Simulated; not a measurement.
Band structure of RbCaH$_{3}$

```
CELL_PARAMETERS angstrom
4.54700 0.00000 0.00000
0.00000 4.54700 0.00000
0.00000 0.00000 4.54700
ATOMIC_POSITIONS crystal
Rb 0.00000 0.00000 0.00000
Ca 0.50000 0.50000 0.50000
H 0.00000 0.50000 0.50000
H 0.50000 0.00000 0.50000
H 0.50000 0.50000 0.00000
```

Atom numbers follow the list: Rb1, Ca2, H3, H4, H5.

The cell is COD entry 1538967, as deposited and not checked against the literature; nothing was relaxed.

Method: DFT, PBE, all-electron LAPW, scalar-relativistic.

Sampling and basis: a Γ-centred 5×5×5 k mesh, Fermi–Dirac smearing of 0.02 eV, basis error target 1 meV/atom, no spin polarisation.

Points in fractions of the reciprocal vectors of this cell: Γ (0, 0, 0), X (0, 0.5, 0), M (0.5, 0.5, 0), R (0.5, 0.5, 0.5). The path joins them by straight lines in the order Γ–X–M–Γ–R–X–R–M; legs that retrace an earlier one aren't tabulated. Energies are in eV from the top of the valence band.

**Question.** Metal or insulator at this level of theory?

**Answer.** An insulator or semiconductor: gap 3.28 eV, direct at M (0.5, 0.5, 0).

**Question.** Tabulate bands 20 to 26, counted from the lowest band of the run, along the path.

**Answer.** 
```tsv
k (1/Å)	point	band 20	band 21	band 22	band 23	band 24	band 25	band 26
0.00	Γ	-9.33	-2.66	-0.34	-0.34	6.20	6.20	6.20
0.17		-9.33	-2.54	-0.33	-0.31	6.11	6.11	6.23
0.35		-9.32	-2.19	-0.34	-0.24	5.93	5.93	6.21
0.52		-9.32	-1.74	-0.48	-0.16	5.77	5.77	6.02
0.69	X	-9.32	-1.45	-0.65	-0.12	5.72	5.72	5.99
0.86		-9.31	-1.38	-0.57	-0.13	4.99	5.62	5.94
1.04		-9.31	-1.24	-0.36	-0.11	4.15	5.41	5.50
1.21		-9.30	-1.13	-0.11	-0.05	3.52	5.21	5.23
1.38	M	-9.30	-1.09	0.00	0.00	3.28	5.14	5.14
1.63		-9.30	-1.22	-0.19	-0.05	3.73	5.27	5.34
1.87		-9.31	-1.80	-0.26	-0.18	4.71	5.61	5.85
2.11		-9.32	-2.42	-0.30	-0.30	5.86	6.01	6.22
2.36	Γ	-9.33	-2.66	-0.34	-0.34	6.20	6.20	6.20
2.66		-9.35	-2.30	-0.27	-0.27	5.71	5.85	5.85
2.96		-9.39	-1.44	-0.17	-0.17	4.41	5.10	5.10
3.26		-9.43	-0.57	-0.16	-0.16	4.22	4.65	4.65
3.56	R	-9.45	-0.18	-0.18	-0.18	4.53	4.53	4.53
3.80		-9.43	-0.44	-0.18	-0.15	4.26	4.57	4.66
4.04		-9.38	-0.94	-0.22	-0.16	4.18	4.74	5.02
4.29		-9.33	-1.31	-0.50	-0.14	4.89	5.14	5.64
4.53	X	-9.32	-1.45	-0.65	-0.12	5.72	5.72	5.99
5.51	R	-9.45	-0.18	-0.18	-0.18	4.53	4.53	4.53
5.68		-9.42	-0.34	-0.16	-0.16	4.31	4.60	4.60
5.86		-9.37	-0.68	-0.09	-0.09	3.85	4.79	4.79
6.03		-9.32	-0.98	-0.03	-0.03	3.44	5.02	5.02
6.20	M	-9.30	-1.09	0.00	0.00	3.28	5.14	5.14
```

Kohn–Sham gaps of semilocal functionals usually fall short of measured ones.

Run time: the run behind this (5 atoms in its input) took 6.4 s of wall time on 2 threads (processor not recorded). The program was a development build.
